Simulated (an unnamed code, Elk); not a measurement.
AlPt: Kohn–Sham core eigenvalues

```
Al Pt
1.0
     3.09155    0.00000    0.00000
     0.00000    3.09155    0.00000
     0.00000    0.00000    3.09155
Al Pt
1 1
Direct
  0.00000 0.00000 0.00000
  0.50000 0.50000 0.50000
```

Atom numbers follow the list: Al1, Pt2.

The cell is the one relaxed in the Materials Project (mp-10903), not relaxed further here; entries there can be hypothetical.

Spin polarisation is left out, and whether a magnetic state lies lower isn't shown here.

Method: Elk 11.2.3 with local patches, DFT, PBE, all-electron APW+lo, Dirac cores, scalar-relativistic bands.

Sampling and basis: a Γ-centred 11×11×11 k mesh, Fermi–Dirac smearing of 0.0272 eV, R·Kmax = 8 on the mean sphere radius, lmax = 10, no spin polarisation; Elk's stock basis has no local orbital for empty d or f shells, so empty levels can lie too high; the unnamed code's LAPW agrees with Elk's plain run of this crystal in finding no gap (where the two part, Elk's levels and gaps are left out).

Levels are Kohn–Sham eigenvalues in eV below the Fermi level. Cores are solved by the Dirac equation on point nuclei, without Breit or QED terms; the bands are scalar-relativistic. These are initial-state values: measured binding energies are usually larger (except deep s levels of the heaviest atoms), while splittings and shifts carry over better.

Pt2 (sphere radius 2.61 bohr, 77.04 e inside): 1s 78313.4, 2s 13745.1, 2p1/2 13171.8, 2p3/2 11442.6, 3s 3226.6, 3p1/2 2969.8, 3p3/2 2589.6, 3d3/2 2162.8, 3d5/2 2080.9, 4s 691.43, 4p1/2 582.51, 4p3/2 491.96, 4d3/2 313.80, 4d5/2 296.97, 5s 98.93

Problem. List the core levels of Al1.

Solution. 1s 1506.89, 2s 104.02.

Problem. What are the spin–orbit splittings of the core shells of Pt2?

Solution. 2p 1729.2 eV, 3p 380.2 eV, 3d 81.9 eV, 4p 90.6 eV, 4d 16.8 eV.

Shifts from these values (positive: deeper below the Fermi level) under changes of the run:

| change | Al1 1s (eV) | Al1 2s (eV) | Pt2 1s (eV) | Pt2 5s (eV) |
| --- | --- | --- | --- | --- |
| volume scaled by 1.03 | +0.05 | +0.02 | -0.09 | -0.11 |
| functional AM05 | -6.32 | ? | ? | +0.07 |

Problem. Give the missing entry: row "functional AM05", column "Al1 2s (eV)".

Solution. -0.64.

Problem. Give the missing entry: row "functional AM05", column "Pt2 1s (eV)".

Solution. -59.48.

Wall time of the runs with 2 atoms in the input: unnamed code, 12 s. They ran on one thread of Intel Xeon 6975P-C (Granite Rapids), where recorded. Some hosts were shared, so the times are rough. The unnamed code was a development build.
